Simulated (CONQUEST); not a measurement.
CdGeAs2 in CONQUEST: convergence with k mesh

Input of the first run (k mesh 1 × 1 × 1); the others differ in this setting and in those tied to it:

File Conquest_input:

```
IO.Title CdGeAs2
IO.Coordinates coords.dat
IO.FractionalAtomicCoords T
IO.Iprint 2
IO.Iprint_init 1
General.NumberOfSpecies 3
General.PseudopotentialType hamann
AtomMove.TypeOfRun static
AtomMove.FullStress T
Grid.GridCutoff 120
DM.SolutionMethod diagon
Diag.MPMesh T
Diag.GammaCentred T
Diag.MPMeshX 1
Diag.MPMeshY 1
Diag.MPMeshZ 1
Diag.kT 0.00183747
minE.SCTolerance 1e-6
SC.MaxIters 100
IO.AtomChargeOutput T
%block ChemicalSpeciesLabel
1 112.410 Cd
2 74.920 As
3 72.610 Ge
%endblock
```

coords.dat

```
   11.2963086899     0.0000000000     0.0000000000
    0.0000000000    11.2963086899     0.0000000000
    0.0000000000     0.0000000000    21.4079388277
16
  0.0137850000   0.0040780000   0.5067110000 1 T T T
  0.5137850000   0.5040780000   0.0067110000 1 T T T
  0.0212660000   0.4725340000   0.7445180000 1 T T T
  0.5212660000   0.9725340000   0.2445180000 1 T T T
  0.2542175000   0.2026775000   0.8664095000 2 T T T
  0.7542175000   0.7026775000   0.3664095000 2 T T T
  0.2988580000   0.7685430000   0.6140450000 2 T T T
  0.7988580000   0.2685430000   0.1140450000 2 T T T
  0.2616620000   0.2593130000   0.3661250000 2 T T T
  0.7616620000   0.7593130000   0.8661250000 2 T T T
  0.2260250000   0.7789090000   0.1264770000 2 T T T
  0.7260250000   0.2789090000   0.6264770000 2 T T T
  0.4998500000   0.9980390000   0.7577260000 3 T T T
  0.9998500000   0.4980390000   0.2577260000 3 T T T
  0.4982860000   0.4862570000   0.5133030000 3 T T T
  0.9982860000   0.9862570000   0.0133030000 3 T T T
```

Potentials or basis: PseudoDojo NC LDA, SZP, grid cutoff 120 Ha.

Command:

```sh
$ OMP_NUM_THREADS=1 Conquest
```

The cell isn't the ideal one: atoms moved at random.

The cell comes from a database or a generator and needn't be the stable form of this composition.

Hardware: 1 thread of AMD EPYC 7R43 64-Core Processor (Zen 3) (shared host).

Task: The values tried are 1 × 1 × 1, 2 × 2 × 1, 3 × 3 × 2, 4 × 4 × 2, 5 × 5 × 3, 6 × 6 × 3, 7 × 7 × 4, loosest first. From which on does the energy stay within 1 meV/atom of the tightest run that finished?

Result: From 5 × 5 × 3 on.

```tsv
k mesh	energy less the tightest run, at zero smearing (meV/atom)	pressure (GPa)	largest force (eV/Å)	gap on the mesh (eV)	SCF cycles	CPU time (s)	peak memory (GiB)
1 × 1 × 1	238.39	8.61	2.936	0.114	8	73	1.9
2 × 2 × 1	70.12	4.29	3.329	0.155	7	82	1.9
3 × 3 × 2	1.75	3.31	3.447	0.178	7	85	1.9
4 × 4 × 2	1.82	3.21	3.458	0.180	7	93	1.9
5 × 5 × 3	0.09	3.16	3.464	0.151	7	110	1.9
6 × 6 × 3	0.13	3.14	3.466	0.115	7	130	1.9
7 × 7 × 4	0.00	3.14	3.467	0.000	7	170	1.9
```

Against the tightest run, the pressure stays within 0.1 GPa from 4 × 4 × 2 on; the largest force stays within 0.005 eV/Å from 5 × 5 × 3 on. Not settled before the last step: the gap on the mesh (to 0.01 eV). Meshes of other sizes hit other points, so gaps and Fermi surfaces needn't settle smoothly. The tightest run that finished is the yardstick and may itself not be fully converged.

Caveat, for the tightest run too: the atomic basis is small; the basis of atomic orbitals isn't converged, which shifts pressures, moduli and gaps.
